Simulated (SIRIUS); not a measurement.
Crystal: CSO.

```
S O C
1.0
     3.29399    1.90179    2.02352
    -3.29399    1.90179    2.02352
     0.00000   -3.80357    2.02352
S O C
1 1 1
Direct
  0.54100 0.54100 0.54100
  0.99149 0.99149 0.99149
  0.79770 0.79770 0.79770
```

The cell comes from a database or a generator and needn't be the stable form of this composition.

Base run:

* Program: SIRIUS 7.12.0
* Functional: LDA
* Potentials or basis: PseudoDojo 0.4.1 PBE standard (scalar relativistic)
* Cutoff: 1152 eV
* Density cutoff: 4606 eV
* k mesh: 5 × 5 × 5
* Occupations: fermi-dirac, width 0.05 eV
* Spin: no spin polarisation

Its results: band gap on the k mesh 4.85 eV; pressure -1.4 GPa; largest force 1.104 eV/Å.

The run is repeated on the same cell with these changes: functional from LDA to PBEsol; libxc names from ["XC_LDA_X", "XC_LDA_C_PW"] to ["XC_GGA_X_PBE_SOL", "XC_GGA_C_PBE_SOL"]. What comes out?

Band gap on the k mesh 4.94 eV; pressure -0.7 GPa; largest force 1.117 eV/Å.

Caveats: the potentials were made for another functional, which shifts forces and pressure; an odd mesh through Γ misses points on the zone boundary, where band edges often lie.

Wall times with 3 atoms in the input: LDA single point, 37 s; PBEsol single point, 39 s. They ran on one thread of AMD EPYC 7R43 (Zen 3). This isn't a like-for-like benchmark. The hosts were shared with other jobs, which can slow a run.
